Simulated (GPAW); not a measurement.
Runs of GPAW 26.7.0 on TePb. Symmetry: Pm-3m, No. 221, cubic system. The conventional cell has a = 4.002 Å, b = 4.002 Å, c = 4.002 Å, α = 90.00°, β = 90.00°, γ = 90.00°. Around Pb (site symmetry m-3m) lie 8 Te at 3.47 Å. Te (site symmetry m-3m) is surrounded by 8 Pb at 3.47 Å. Measurements of this composition are mostly on another form, of space group No. 225.

```tsv
task	level	potentials or basis	cell	k mesh	cutoff (eV)	smearing	maxiter	optimizer	fmax	max steps	convergence	mesh quality	gap on the mesh (eV)	pressure (GPa)	relaxed volume (Å³/atom)
relaxation of cell and atoms	revPBE+D3(BJ)	the program's PAW data sets (release 1.2.1) made for this functional, pw	relaxed	7 × 7 × 7	600	fermi-dirac 0.05 eV	150	FIRE	0.02 eV/Å	40	density=1e-05 forces=0.0001	not flagged	none	0.0	29.68
relaxation of cell and atoms	BLYP+D3(BJ)	PAW data sets generated in the run's folder for this functional, pw	relaxed	7 × 7 × 7	600	fermi-dirac 0.05 eV	150	BFGS	0.02 eV/Å	60	density=1e-05 forces=0.0001	not flagged	none	-0.1	31.20
single point	PBE0	GPAW PAW data sets (gpaw-data 1.2.1), pw	as given	2 × 2 × 2	450	fermi-dirac 0.05 eV	60	-	-	-	-	coarse	none	-	-
single point	LDA	the program's PAW data sets (release 1.2.1) made for this functional, pw	as given	7 × 7 × 7	600	gaussian 0.1 eV	150	-	-	-	-	not flagged	none	(b)	-
relaxation of cell and atoms	revPBE+D4	the program's PAW data sets (release 1.2.1) made for this functional, pw	relaxed	7 × 7 × 7	600	fermi-dirac 0.05 eV	150	BFGS	0.02 eV/Å	40	density=1e-05 forces=0.0001	not flagged	none	-0.1	32.42
single point	PBE	GPAW PAW data sets (gpaw-data 1.2.1), pw	as given	7 × 7 × 7	600	gaussian 0.029 eV	150	-	-	-	-	not flagged	none	-0.2	-
relaxation of cell and atoms	RPBE+D3(BJ)	the program's PAW data sets (release 1.2.1) made for this functional, pw	relaxed to 20 GPa	7 × 7 × 7	600	fermi-dirac 0.05 eV	150	LBFGS	0.05 eV/Å	40	density=1e-05 forces=0.0001	not flagged	none	19.6	-
relaxation of cell and atoms	RPBE+D4	the program's PAW data sets (release 1.2.1) made for this functional, pw	relaxed	7 × 7 × 7	600	fermi-dirac 0.05 eV	150	LBFGS	0.05 eV/Å	60	density=1e-05 forces=0.0001	not flagged	none	0.1	32.44
single point	RPBE	the program's PAW data sets (release 1.2.1) made for this functional, pw	as given	7 × 7 × 7	600	gaussian 0.05 eV	150	-	-	-	-	not flagged	none	1.4	-
single point	HSE06	GPAW PAW data sets (gpaw-data 1.2.1), pw	as given	2 × 2 × 2	500	fermi-dirac 0.05 eV	60	-	-	-	-	coarse	none	-	-
single point	PBE	GPAW PAW data sets (gpaw-data 1.2.1), pw	as given	7 × 7 × 7	600	gaussian 0.03 eV	150	-	-	-	-	not flagged	none	-0.2	-
relaxation of cell and atoms	BLYP+D4	PAW data sets generated in the run's folder for this functional, pw	relaxed	7 × 7 × 7	600	fermi-dirac 0.05 eV	150	BFGS	0.02 eV/Å	100	density=1e-05 forces=0.0001	not flagged	none	0.1	(a)
```

Alike in all rows: no spin polarisation.

**Question.** Estimate the missing entries.

**Answer.** (a) 32.67; (b) -4.2.

Caveats: some runs use coarse meshes; the real-space grid changes only in steps as the cell moves (some runs); pairwise dispersion overbinds metals, which lowers pressure and volume (some runs); exact exchange converges slowly with the k mesh, and this mesh is small (some runs); the PAW data sets were made with another functional, which shifts forces and pressure a little (some runs); the volume moved by over 15 % at a fixed basis, so the end points are rough (some runs).

A k mesh can miss the band edges, and the runs leave out spin-orbit coupling on Pb, Te.

A gap of «none» marks a metal or a gap under the smearing width.

Run times: 12 timed runs behind this (inputs of 2 atoms) took 15 s to 2.7 min of wall time each (median 73 s), on 1 to 4 threads or MPI ranks of Arm Neoverse V1. Among them: LDA single point, 15 s on one thread; PBE single point (2 runs), 16 s each on one thread; PBE0 single point, 69 s on 4 MPI ranks; revPBE+D4 cell relaxation, 81 s on one thread; BLYP+D4 cell relaxation, 98 s on one thread; revPBE+D3(BJ) cell relaxation, 2.7 min on one thread. The times give a sense of scale, and aren't a controlled comparison. The hosts were shared with other jobs.
